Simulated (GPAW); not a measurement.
Crystal: Ti3Al.

```
CELL_PARAMETERS angstrom
0.00000 3.23178 3.23178
3.23178 0.00000 3.23178
3.23178 3.23178 0.00000
ATOMIC_POSITIONS crystal
Ti 0.00000 0.00000 0.00000
Ti 0.25000 0.25000 0.25000
Ti 0.75000 0.75000 0.75000
Al 0.50000 0.50000 0.50000
```

The cell comes from a database or a generator and needn't be the stable form of this composition.

- Program: GPAW 26.7.0
- Task: relaxation of cell and atoms
- Functional: PBEsol
- Dispersion: D3(BJ)
- Potentials or basis: PAW data sets generated in the run's folder for this functional
- Cutoff: 600 eV
- Basis: pw
- k mesh: 7 × 7 × 7
- Occupations: fermi-dirac, width 0.05 eV
- Spin: no spin polarisation

At the start: pressure -10.2 GPa; volume 16.88 Å³/atom.

Task: How do energy, volume and symmetry change on relaxing?

Result: Over 4 steps the energy falls by 44.2 meV/atom and the volume is 15.41 Å³/atom (-8.7 %); space group Fm-3m (No. 225, to 0.05 Å).

The path:
```
step  energy change (eV)  largest force (eV/Å)  pressure (GPa)  volume (Å³)
   1              0.0000                0.0000          -10.16        67.51
   2             -0.0435                0.0000           -9.08        66.74
   3             -0.1739                0.0000            0.92        61.20
   4             -0.1767                0.0000           -0.06        61.65
```

Final structure:
```
Ti Al
1.0
     0.00000    3.13554    3.13554
     3.13554    0.00000    3.13554
     3.13554    3.13554    0.00000
Ti Al
3 1
Direct
  0.00000 0.00000 0.00000
  0.25000 0.25000 0.25000
  0.75000 0.75000 0.75000
  0.50000 0.50000 0.50000
```

Caveat: the real-space grid changes only in steps as the cell moves; pairwise dispersion overbinds metals, which lowers pressure and volume.

The PBEsol+D3(BJ) cell relaxation behind this (4 atoms in its input) took 2.8 min of wall time on one thread of Arm Neoverse V1. The host was shared, so the time is rough.
